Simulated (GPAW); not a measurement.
**TlSbS2 in GPAW: convergence with bands over the usual count**

TlSbS2:

```
Tl Sb S
1.0
     4.12270    0.00000    0.00000
     0.00000    4.12270    0.00000
     0.00000    0.00000    5.82678
Tl Sb S
1 1 2
Direct
  0.00000 0.00000 0.00000
  0.50000 0.50000 0.50000
  0.50000 0.50000 0.00000
  0.00000 0.00000 0.50000
```

The cell comes from a database or a generator and needn't be the stable form of this composition.

```yaml
Program: GPAW 26.7.0
Task: convergence study
Functional: LDA
Potentials_or_basis: the program's PAW data sets (release 1.2.1) made for this functional
Cutoff: 600 eV
Basis: pw
k_mesh: 4 × 4 × 3
Occupations: fermi-dirac, width 0.05 eV
Spin: no spin polarisation
```

These are the settings of the first run; the series varies bands over the usual count, with any setting tied to it.

Hardware: 1 thread of Arm Neoverse V1, with other jobs on the host.

```tsv
bands over the usual count	energy less the tightest run, at zero smearing (meV/atom)	SCF cycles	CPU time (s)	peak memory (GiB)
0.72	0.00	11	19	0.18
0.8	0.00	11	22	0.19
0.9	0.00	11	25	0.19
1	0.00	11	28	0.19
1.3	0.00	11	35	0.2
1.7	0.00	11	49	0.21
2.5	0.00	11	73	0.23
```

Against the tightest run, the energy stays within 1 meV/atom from 0.72 on. The tightest run that finished is the yardstick and may itself not be fully converged.

Caveat, for the tightest run too: the k mesh is coarse (spacing up to 0.38 Å⁻¹), so the values aren't converged. The run has no spin-orbit coupling, so splittings on Sb, Tl are missing.
